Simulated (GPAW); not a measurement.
# Zn (Fm-3m) in GPAW: a series of runs

Runs on Zn. Level: PBEsol. Tasks: relaxation of cell and atoms.

Program: GPAW 26.7.0. These are calculated values, not measurements. Logs are shortened: lines on timing, memory, paths and dates and some standing lists are left out, and cuts for length are marked. The log counts tension as positive stress, the text compression.

### 1 Starting point

Symmetry: Fm-3m, No. 225, cubic system. Conventional cell: a = 3.930 Å, b = 3.930 Å, c = 3.930 Å, α = 90.00°, β = 90.00°, γ = 90.00°. Zn (site symmetry m-3m) is surrounded by 12 Zn at 2.78 Å.

This isn't the form of Zn at room conditions, which is hcp.

### 2 Relaxation of cell and atoms, PBEsol, target pressure 20 GPa, at which the enthalpy is minimised

Contents of run.py:

```python
from ase import Atoms
from ase.filters import FrechetCellFilter
from ase.io import write
from ase.optimize import BFGS
from ase.units import GPa
from gpaw import GPAW, PW, setup_paths

setup_paths.insert(0, '.')

atoms = Atoms(['Zn'],
              cell=[[0.0, 1.964776, 1.964776],
                    [1.964776, 0.0, 1.964776],
                    [1.964776, 1.964776, 0.0]],
              scaled_positions=[[0.0, 0.0, 0.0]],
              pbc=True)

calc = GPAW(mode=PW(600),
            xc='PBEsol',
            kpts={'size': (12, 12, 12), 'gamma': True},
            occupations={'name': 'fermi-dirac', 'width': 0.05},
            nbands=13,
            convergence={'density': 1e-05, 'forces': 0.0001},
            maxiter=150,
            txt='gpaw.txt')
atoms.calc = calc
opt = BFGS(FrechetCellFilter(atoms, scalar_pressure=20 * GPa), trajectory='relax.traj', logfile='-')
done = opt.run(fmax=0.02, steps=60)
calc.write('gs.gpw')
write('result.traj', atoms)
print('Converged:', done)
print('Cell:', atoms.cell.cellpar().round(4))
print('Volume:', round(atoms.get_volume(), 4))
print(atoms.get_scaled_positions().round(5))
```

Potentials or basis: PAW data sets generated in the run's folder for this functional, pw.

On the command line:

```bash
gpaw-setup -f PBEsol Zn
OMP_NUM_THREADS=1 python run.py
```

gpaw.txt:

```text
__  _  _
 | _ |_)|_||  |
 |__||  | ||/\| - 26.7.0

Input parameters:
  mode=PW(ecut=600.0),
  convergence={'density': 1e-05, 'forces': 0.0001},
  kpts=MonkhorstPack(size=(12, 12, 12), gamma=True),
  maxiter=150,
  nbands=13,
  occupations=Occupations(name='fermi-dirac', width=0.05),
  xc=XC(name='PBEsol')

Diagonalizing LCAO Hamiltonian
Converting LCAO to pw mode

       Zn

Atoms  # Å, Bohr magnetons
|   | symbol |        x |        y |        z |    initial magnetic moments |
|---|--------|----------|----------|----------|-----------------------------|
| 0 |     Zn | 0.000000 | 0.000000 | 0.000000 | ( 0.0000,  0.0000,  0.0000) |

Unit cell  # Å
| periodic |        x |        y |        z |  lengths |    angles |
|----------|----------|----------|----------|----------|-----------|
|      yes | 0.000000 | 1.964776 | 1.964776 | 2.778613 | 60.000000 |
|      yes | 1.964776 | 0.000000 | 1.964776 | 2.778613 | 60.000000 |
|      yes | 1.964776 | 1.964776 | 0.000000 | 2.778613 | 60.000000 |

Number of symmetries: 48
Symmetry operations  # r_c * U_cc + t_c -> r_c
|    | kind |            matrix            |
|----|------|------------------------------|
|  0 |  σ   |  1, 0, 0,  1, 0,-1,  1,-1, 0 |
|  1 |  C2  |  1, 0, 0,  1,-1, 0,  1, 0,-1 |
|  2 |  E   |  1, 0, 0,  0, 1, 0,  0, 0, 1 |
|  3 |  σ   |  1, 0, 0,  0, 0, 1,  0, 1, 0 |
|  4 |  C4  |  1, 0,-1,  1, 0, 0,  1,-1, 0 |
|  5 |  S6  |  1, 0,-1,  1,-1, 0,  1, 0, 0 |
|  6 |  σ   |  1, 0,-1,  0, 1,-1,  0, 0,-1 |
|  7 |  C3  |  1, 0,-1,  0, 0,-1,  0, 1,-1 |
|  8 |  S6  |  1,-1, 0,  1, 0, 0,  1, 0,-1 |
|  9 |  C4  |  1,-1, 0,  1, 0,-1,  1, 0, 0 |
| 10 |  C3  |  1,-1, 0,  0,-1, 1,  0,-1, 0 |
| 11 |  σ   |  1,-1, 0,  0,-1, 0,  0,-1, 1 |
| 12 |  σ   |  0, 1, 0,  1, 0, 0,  0, 0, 1 |
| 13 |  C4  |  0, 1, 0,  0, 1,-1, -1, 1, 0 |
| 14 |  C3  |  0, 1, 0,  0, 0, 1,  1, 0, 0 |
| 15 |  S6  |  0, 1, 0, -1, 1, 0,  0, 1,-1 |
| 16 |  C2  |  0, 1,-1,  1, 0,-1,  0, 0,-1 |
| 17 |  σ   |  0, 1,-1,  0, 1, 0, -1, 1, 0 |
| 18 |  S4  |  0, 1,-1,  0, 0,-1,  1, 0,-1 |
| 19 |  C4  |  0, 1,-1, -1, 1, 0,  0, 1, 0 |
| 20 |  C3  |  0, 0, 1,  1, 0, 0,  0, 1, 0 |
| 21 |  σ   |  0, 0, 1,  0, 1, 0,  1, 0, 0 |
| 22 |  S6  |  0, 0, 1,  0,-1, 1, -1, 0, 1 |
| 23 |  C4  |  0, 0, 1, -1, 0, 1,  0,-1, 1 |
| 24 |  S4  |  0, 0,-1,  1, 0,-1,  0, 1,-1 |
| 25 |  C3  |  0, 0,-1,  0, 1,-1,  1, 0,-1 |
| 26 |  C2  |  0, 0,-1,  0,-1, 0, -1, 0, 0 |
| 27 |  S6  |  0, 0,-1, -1, 0, 0,  0,-1, 0 |
| 28 |  S4  |  0,-1, 1,  1,-1, 0,  0,-1, 0 |
| 29 |  C4  |  0,-1, 1,  0, 0, 1, -1, 0, 1 |
| 30 |  C2  |  0,-1, 1,  0,-1, 0,  1,-1, 0 |
| 31 |  σ   |  0,-1, 1, -1, 0, 1,  0, 0, 1 |
| 32 |  C3  |  0,-1, 0,  1,-1, 0,  0,-1, 1 |
| 33 |  S6  |  0,-1, 0,  0, 0,-1, -1, 0, 0 |
[... 155 lines left out ...]
Fermi level: 6.415
Eigenvalues  # (at kpt = [-0.000, -0.000, -0.000])
| band index |      eig [eV] | occ [0-2] |
|------------|---------------|-----------|
|          0 |        -3.888 |     2.000 |
|          1 |        -1.094 |     2.000 |
|          2 |        -1.094 |     2.000 |
|          3 |        -1.094 |     2.000 |
|          4 |        -0.713 |     2.000 |
|          5 |        -0.713 |     2.000 |
|          6 |        24.669 |     0.000 |
|          7 |        24.669 |     0.000 |
|          8 |        24.669 |     0.000 |
|          9 |        25.150 |     0.000 |
|         10 |        27.231 |     0.000 |
|         11 |        27.231 |     0.000 |
|         12 |        27.231 |     0.000 |

No gap
No difference between direct/indirect transitions

Stress tensor  # eV/Ang^3
|         x |         y |         z |
|-----------|-----------|-----------|
|  0.033667 | -0.000000 | -0.000000 |
| -0.000000 |  0.033667 | -0.000000 |
| -0.000000 | -0.000000 |  0.033667 |

Forces  # eV/Ang
|       x |        y |        z |
|---------|----------|----------|
| 0.00000 | -0.00000 | -0.00000 |  # Zn   0

Interpolating wave functions to new cell

       Zn

Atoms  # Å, Bohr magnetons
|   | symbol |         x |         y |         z |    initial magnetic moments |
|---|--------|-----------|-----------|-----------|-----------------------------|
| 0 |     Zn | -0.000000 | -0.000000 | -0.000000 | ( 0.0000,  0.0000,  0.0000) |

Unit cell  # Å
| periodic |        x |        y |        z |  lengths |    angles |
|----------|----------|----------|----------|----------|-----------|
|      yes | 0.000000 | 1.898437 | 1.898437 | 2.684796 | 60.000000 |
|      yes | 1.898437 | 0.000000 | 1.898437 | 2.684796 | 60.000000 |
|      yes | 1.898437 | 1.898437 | 0.000000 | 2.684796 | 60.000000 |

Number of symmetries: 48
Symmetry operations  # r_c * U_cc + t_c -> r_c
|    | kind |            matrix            |
|----|------|------------------------------|
|  0 |  σ   |  1, 0, 0,  1, 0,-1,  1,-1, 0 |
|  1 |  C2  |  1, 0, 0,  1,-1, 0,  1, 0,-1 |
|  2 |  E   |  1, 0, 0,  0, 1, 0,  0, 0, 1 |
|  3 |  σ   |  1, 0, 0,  0, 0, 1,  0, 1, 0 |
|  4 |  C4  |  1, 0,-1,  1, 0, 0,  1,-1, 0 |
|  5 |  S6  |  1, 0,-1,  1,-1, 0,  1, 0, 0 |
|  6 |  σ   |  1, 0,-1,  0, 1,-1,  0, 0,-1 |
|  7 |  C3  |  1, 0,-1,  0, 0,-1,  0, 1,-1 |
|  8 |  S6  |  1,-1, 0,  1, 0, 0,  1, 0,-1 |
|  9 |  C4  |  1,-1, 0,  1, 0,-1,  1, 0, 0 |
| 10 |  C3  |  1,-1, 0,  0,-1, 1,  0,-1, 0 |
| 11 |  σ   |  1,-1, 0,  0,-1, 0,  0,-1, 1 |
| 12 |  σ   |  0, 1, 0,  1, 0, 0,  0, 0, 1 |
| 13 |  C4  |  0, 1, 0,  0, 1,-1, -1, 1, 0 |
| 14 |  C3  |  0, 1, 0,  0, 0, 1,  1, 0, 0 |
| 15 |  S6  |  0, 1, 0, -1, 1, 0,  0, 1,-1 |
| 16 |  C2  |  0, 1,-1,  1, 0,-1,  0, 0,-1 |
| 17 |  σ   |  0, 1,-1,  0, 1, 0, -1, 1, 0 |
| 18 |  S4  |  0, 1,-1,  0, 0,-1,  1, 0,-1 |
| 19 |  C4  |  0, 1,-1, -1, 1, 0,  0, 1, 0 |
| 20 |  C3  |  0, 0, 1,  1, 0, 0,  0, 1, 0 |
| 21 |  σ   |  0, 0, 1,  0, 1, 0,  1, 0, 0 |
| 22 |  S6  |  0, 0, 1,  0,-1, 1, -1, 0, 1 |
| 23 |  C4  |  0, 0, 1, -1, 0, 1,  0,-1, 1 |
| 24 |  S4  |  0, 0,-1,  1, 0,-1,  0, 1,-1 |
| 25 |  C3  |  0, 0,-1,  0, 1,-1,  1, 0,-1 |
| 26 |  C2  |  0, 0,-1,  0,-1, 0, -1, 0, 0 |
| 27 |  S6  |  0, 0,-1, -1, 0, 0,  0,-1, 0 |
| 28 |  S4  |  0,-1, 1,  1,-1, 0,  0,-1, 0 |
| 29 |  C4  |  0,-1, 1,  0, 0, 1, -1, 0, 1 |
| 30 |  C2  |  0,-1, 1,  0,-1, 0,  1,-1, 0 |
| 31 |  σ   |  0,-1, 1, -1, 0, 1,  0, 0, 1 |
| 32 |  C3  |  0,-1, 0,  1,-1, 0,  0,-1, 1 |
| 33 |  S6  |  0,-1, 0,  0, 0,-1, -1, 0, 0 |
[... 173 lines left out ...]
No gap
No difference between direct/indirect transitions

Stress tensor  # eV/Ang^3
|         x |         y |         z |
|-----------|-----------|-----------|
| -0.016285 |  0.000000 |  0.000000 |
|  0.000000 | -0.016285 | -0.000000 |
|  0.000000 | -0.000000 | -0.016285 |

Forces  # eV/Ang
|       x |       y |       z |
|---------|---------|---------|
| 0.00000 | 0.00000 | 0.00000 |  # Zn   0

Interpolating wave functions to new cell

       Zn

Atoms  # Å, Bohr magnetons
|   | symbol |        x |         y |        z |    initial magnetic moments |
|---|--------|----------|-----------|----------|-----------------------------|
| 0 |     Zn | 0.000000 | -0.000000 | 0.000000 | ( 0.0000,  0.0000,  0.0000) |

Unit cell  # Å
| periodic |         x |        y |         z |  lengths |    angles |
|----------|-----------|----------|-----------|----------|-----------|
|      yes | -0.000000 | 1.795913 |  1.795913 | 2.539805 | 60.000000 |
|      yes |  1.795913 | 0.000000 |  1.795913 | 2.539805 | 60.000000 |
|      yes |  1.795913 | 1.795913 | -0.000000 | 2.539805 | 60.000000 |

Number of symmetries: 48
Symmetry operations  # r_c * U_cc + t_c -> r_c
|    | kind |            matrix            |
|----|------|------------------------------|
|  0 |  σ   |  1, 0, 0,  1, 0,-1,  1,-1, 0 |
|  1 |  C2  |  1, 0, 0,  1,-1, 0,  1, 0,-1 |
|  2 |  E   |  1, 0, 0,  0, 1, 0,  0, 0, 1 |
|  3 |  σ   |  1, 0, 0,  0, 0, 1,  0, 1, 0 |
|  4 |  C4  |  1, 0,-1,  1, 0, 0,  1,-1, 0 |
|  5 |  S6  |  1, 0,-1,  1,-1, 0,  1, 0, 0 |
|  6 |  σ   |  1, 0,-1,  0, 1,-1,  0, 0,-1 |
|  7 |  C3  |  1, 0,-1,  0, 0,-1,  0, 1,-1 |
|  8 |  S6  |  1,-1, 0,  1, 0, 0,  1, 0,-1 |
|  9 |  C4  |  1,-1, 0,  1, 0,-1,  1, 0, 0 |
| 10 |  C3  |  1,-1, 0,  0,-1, 1,  0,-1, 0 |
| 11 |  σ   |  1,-1, 0,  0,-1, 0,  0,-1, 1 |
| 12 |  σ   |  0, 1, 0,  1, 0, 0,  0, 0, 1 |
| 13 |  C4  |  0, 1, 0,  0, 1,-1, -1, 1, 0 |
| 14 |  C3  |  0, 1, 0,  0, 0, 1,  1, 0, 0 |
| 15 |  S6  |  0, 1, 0, -1, 1, 0,  0, 1,-1 |
| 16 |  C2  |  0, 1,-1,  1, 0,-1,  0, 0,-1 |
| 17 |  σ   |  0, 1,-1,  0, 1, 0, -1, 1, 0 |
| 18 |  S4  |  0, 1,-1,  0, 0,-1,  1, 0,-1 |
| 19 |  C4  |  0, 1,-1, -1, 1, 0,  0, 1, 0 |
| 20 |  C3  |  0, 0, 1,  1, 0, 0,  0, 1, 0 |
| 21 |  σ   |  0, 0, 1,  0, 1, 0,  1, 0, 0 |
| 22 |  S6  |  0, 0, 1,  0,-1, 1, -1, 0, 1 |
| 23 |  C4  |  0, 0, 1, -1, 0, 1,  0,-1, 1 |
| 24 |  S4  |  0, 0,-1,  1, 0,-1,  0, 1,-1 |
| 25 |  C3  |  0, 0,-1,  0, 1,-1,  1, 0,-1 |
| 26 |  C2  |  0, 0,-1,  0,-1, 0, -1, 0, 0 |
| 27 |  S6  |  0, 0,-1, -1, 0, 0,  0,-1, 0 |
| 28 |  S4  |  0,-1, 1,  1,-1, 0,  0,-1, 0 |
[... 601 lines left out ...]
xc functional:
  name: PBEsol with 2 nearest neighbor stencil

convergence criteria:
- Maximum integral of absolute [dens]ity change: 1e-05 electrons / valence electron
- Maximum change in the atomic [forces] across last 2 cycles: 0.0001 eV/Ang OR
Maximum error relative to the maximum force is below inf
- Maximum [total energy] change in last 3 cyles: 0.0005 eV / valence electron
- Maximum integral of absolute [eigenst]ate change: 4e-08 eV^2 / valence electron
maximum number of iterations: 150

SCF iterations
|iter     | |      energy | eigst |  dens |force |
|---------|-|-------------|-------|-------|------|
|iter:   1| |   -1.529972 | -2.37 |       |      |
|iter:   2| |   -1.529898 | -5.33 | -2.74 |      |
|iter:   3| |   -1.529677c| -4.71 | -2.79 |      |
|iter:   4| |   -1.529670c| -6.23 | -3.41 |      |
|iter:   5| |   -1.529670c| -6.21 | -3.66 |      |
|iter:   6| |   -1.529670c| -8.46c| -4.61 |      |
|iter:   7| |   -1.529670c| -8.47c| -4.78 |      |
|iter:   8| |   -1.529670c|-10.17c| -6.62c|      |
|iter:   9| |   -1.529670c|-10.38c| -7.00c|-25.27c|

Converged in 9 steps
Energy contributions relative to reference atoms: (reference = -48822.745610)

Energy contributions:
  Kinetic:           1.146242
  Coulomb:           1.805872
  Zero:             -0.044053
  External:          0.000000
  Xc:               -4.436970
  Entropy:          -0.001520
  Spinorbit:         0.000000
  ----------------------------
  Free energy:      -1.530430
  Extrapolated:     -1.529670

dipole moment: (-7.077592, -7.077592, -7.077592)  # |e|*Ang

Fermi level: 9.302
Eigenvalues  # (at kpt = [-0.000, -0.000, -0.000])
| band index |      eig [eV] | occ [0-2] |
|------------|---------------|-----------|
|          0 |        -3.171 |     2.000 |
|          1 |         0.872 |     2.000 |
|          2 |         0.872 |     2.000 |
|          3 |         0.872 |     2.000 |
|          4 |         1.448 |     2.000 |
|          5 |         1.448 |     2.000 |
|          6 |        29.465 |     0.000 |
|          7 |        30.620 |     0.000 |
|          8 |        30.620 |     0.000 |
|          9 |        30.620 |     0.000 |
|         10 |        32.789 |     0.000 |
|         11 |        32.789 |     0.000 |
|         12 |        32.789 |     0.000 |

No gap
No difference between direct/indirect transitions

Stress tensor  # eV/Ang^3
|         x |         y |         z |
|-----------|-----------|-----------|
| -0.124475 |  0.000000 | -0.000000 |
|  0.000000 | -0.124475 | -0.000000 |
| -0.000000 | -0.000000 | -0.124475 |

Forces  # eV/Ang
|        x |        y |        z |
|----------|----------|----------|
| -0.00000 | -0.00000 | -0.00000 |  # Zn   0

# Writing to gs.gpw (mode='')
```

Wall time 32 s (1 thread of Arm Neoverse V2, shared host); peak memory 0.18 GiB.

What came out:

```
Free energy                                            : -1.5304 eV
Relaxed volume                                         : 12.11 Å³/atom
Relaxed cell                                           : a = 2.577 Å, b = 2.577 Å, c = 2.577 Å, α = 60.00°, β = 60.00°, γ = 60.00°
Space group after relaxing (to 0.05 Å)                 : Fm-3m (No. 225)
Energy change on relaxing (the enthalpy is what falls) : +83.5 meV/atom
Ionic steps                                            : 5
Pressure after relaxing                                : 19.9 GPa
Band gap on the k mesh                                 : none (metal or under the smearing width)
```

The path:
| step | energy change (eV) | largest force (eV/Å) | pressure (GPa) | volume (Å³) |
| --- | --- | --- | --- | --- |
| 1 | 0.0000 | 0.0000 | -5.39 | 15.17 |
| 2 | -0.0172 | 0.0000 | 2.61 | 13.68 |
| 3 | 0.1629 | 0.0000 | 28.92 | 11.58 |
| 4 | 0.0743 | 0.0000 | 18.79 | 12.18 |
| 5 | 0.0835 | 0.0000 | 19.94 | 12.11 |

Final structure:
```
Zn
1.0
     0.00000    1.82253    1.82253
     1.82253    0.00000    1.82253
     1.82253    1.82253    0.00000
Zn
1
Direct
  0.00000 0.00000 0.00000
```

Levels at points of the mesh, in eV from the Fermi level:
```csv
k point,band 3,band 4,band 5,band 6,band 7,band 8,band 9
"(0.00, 0.00, 0.00)",-8.43,-8.43,-7.85,-7.85,20.16,21.32,21.32
"(0.50, 0.50, 0.00)",-7.45,-7.33,-7.33,-1.79,2.49,9.42,9.42
"(0.50, 0.50, 0.50)",-8.44,-7.43,-7.43,-4.11,-1.08,17.86,17.86
```

Caveat: the real-space grid changes only in steps as the cell moves; the volume moved by over 15 % at a fixed basis, so the end points are rough.

### 3 Relaxation of cell and atoms, PBEsol, target pressure 30 GPa, at which the enthalpy is minimised

Edit run.py of step 2 so:

```diff
@@ -25,3 +25,3 @@
 atoms.calc = calc
-opt = BFGS(FrechetCellFilter(atoms, scalar_pressure=20 * GPa), trajectory='relax.traj', logfile='-')
+opt = BFGS(FrechetCellFilter(atoms, scalar_pressure=30 * GPa), trajectory='relax.traj', logfile='-')
 done = opt.run(fmax=0.02, steps=60)
```

Potentials or basis: PAW data sets generated in the run's folder for this functional, pw.

On the command line:

```bash
gpaw-setup -f PBEsol Zn
OMP_NUM_THREADS=1 python run.py
```

Wall time 32 s (1 thread of Arm Neoverse V2, shared host); peak memory 0.18 GiB.

It converged, with:

```
Free energy                                            : -1.4415 eV
Relaxed volume                                         : 11.53 Å³/atom
Relaxed cell                                           : a = 2.536 Å, b = 2.536 Å, c = 2.536 Å, α = 60.00°, β = 60.00°, γ = 60.00°
Space group after relaxing (to 0.05 Å)                 : Fm-3m (No. 225)
Energy change on relaxing (the enthalpy is what falls) : +172.6 meV/atom
Ionic steps                                            : 5
Pressure after relaxing                                : 29.9 GPa
Band gap on the k mesh                                 : none (metal or under the smearing width)
```

Step by step:
```csv
step,energy change (eV),largest force (eV/Å),pressure (GPa),volume (Å³)
1,0.0000,0.0000,-5.39,15.17
2,-0.0010,0.0000,7.23,13.14
3,0.2998,0.0000,42.44,10.97
4,0.1592,0.0000,28.53,11.61
5,0.1726,0.0000,29.93,11.53
```

Final structure:
```cif
data_structure
_symmetry_space_group_name_H-M 'P 1'
_symmetry_Int_Tables_number 1
_cell_length_a 2.5360
_cell_length_b 2.5360
_cell_length_c 2.5360
_cell_angle_alpha 60.000
_cell_angle_beta 60.000
_cell_angle_gamma 60.000
_cell_volume 11.53
loop_
_atom_site_label
_atom_site_type_symbol
_atom_site_fract_x
_atom_site_fract_y
_atom_site_fract_z
_atom_site_occupancy
Zn1 Zn 0.00000 0.00000 0.00000 1
```

Levels at points of the mesh, in eV from the Fermi level:
| k point | band 4 | band 5 | band 6 | band 7 | band 8 | band 9 |
| --- | --- | --- | --- | --- | --- | --- |
| (0.00, 0.00, 0.00) | -8.71 | -8.08 | -8.08 | 20.43 | 21.97 | 21.97 |
| (0.50, 0.50, 0.00) | -7.51 | -7.51 | -2.03 | 2.61 | 9.60 | 9.60 |
| (0.50, 0.50, 0.50) | -7.63 | -7.63 | -4.45 | -1.05 | 18.45 | 18.45 |

Caveat: the real-space grid changes only in steps as the cell moves; the volume moved by over 15 % at a fixed basis, so the end points are rough.
